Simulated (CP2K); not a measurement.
## HfS2: band structure with PBE

**Experimental background.**

From “Stress-Tuned Optical Transitions in Layered 1T-MX2 (M=Hf, Zr, Sn; X=S, Se) Crystals”, 2022, pmc:9565717, for a bulk crystal of HfS2: band gap 1.96 eV (indirect).

HfS2:

```
Hf S
1.0
     3.63966    0.00000    0.00000
    -1.81983    3.15204    0.00000
     0.00000    0.00000    6.05556
Hf S
1 2
Direct
  0.00000 0.00000 0.00000
  0.33333 0.66667 0.23605
  0.66667 0.33333 0.76395
```

The cell is a database's computed one.

```json
{"Program": "CP2K 2026.2", "Task": "band structure", "Functional": "PBE", "Potentials or basis": "GTH_SOC_POTENTIALS Hf GTH-PBE-q12, S GTH-PBE-q6; TZVP-MOLOPT-PBE-GTH basis", "Density cutoff": "6123 eV", "k mesh": "8 × 8 × 5", "Occupations": "fermi-dirac, width 0.05 eV", "Spin": "spin-orbit coupling, no magnetisation", "SCF solver": "diagonalisation with k points", "Quickstep method": "GPW", "EPS_DEFAULT": "1.0E-9", "EPS_SCF": "1.0E-6", "MAX_SCF": "100", "SCF_GUESS": "ATOMIC", "Mesh centred on Gamma": "yes", "CHOLESKY": "OFF", "EPS_EIGVAL": "1.0E-7", "MIXING METHOD": "BROYDEN_MIXING", "MIXING ALPHA": "0.4", "NBUFFER": "8", "NGRIDS": "5", "Basis sets": "Hf TZVP-MOLOPT-PBE-GTH-q12, S TZVP-MOLOPT-PBE-GTH-q6", "Potentials": "Hf GTH-PBE-q12 of GTH_SOC_POTENTIALS, S GTH-PBE-q6 of GTH_SOC_POTENTIALS", "ADDED_MOS": "[15]", "Points a segment of the path (NPOINTS)": "8", "Bands added on the path": "4", "REL_CUTOFF (Ry)": "60 Ry", "MIXING BETA (1/bohr)": "1.5 1/bohr", "Soc after scf": "yes", "CUTOFF of the grids": "450 Ry"}
```

```
Pressure                : 0.7 GPa
Largest force           : 0.109 eV/Å
Band gap along the path : 1.22 eV, indirect (least direct gap 2.00 eV)
Mulliken charges        : Hf +0.87; S -0.44 e
```

Forces on the atoms (eV/Å):
```
Hf   0.000  0.000  0.000
S    0.000  0.000  0.109
S    0.000  0.000 -0.109
```

Stress tensor (GPa, compression positive):
```
0.40 0.00 0.00
0.00 0.40 0.00
0.00 0.00 1.30
```

It took 41 s on 2 threads of Arm Neoverse V1 (shared host), peak memory 0.54 GiB.

Measured gap of HfS2: 1.96 eV (indirect; quoted in “Stress-Tuned Optical Transitions in Layered 1T-MX2 (M=Hf, Zr, Sn; X=S, Se) Crystals”, 2022, pmc:9565717). This calculation gives 1.22 eV (-0.74 eV). The value is that of PBE in an atomic basis (GTH_SOC_POTENTIALS Hf GTH-PBE-q12, S GTH-PBE-q6; TZVP-MOLOPT-PBE-GTH basis), whose error adds to the functional's,, without temperature or zero-point motion. Semilocal functionals fall short of measured gaps as a rule. The cell is a database's relaxed one, not the measured one, which moves gaps too.

Caveat: Mulliken charges move with the basis; this functional lacks dispersion, which binds the layers, so the pressure and a relaxed spacing across them are unreliable; the basis of atomic orbitals isn't converged, which shifts pressures, moduli and gaps.
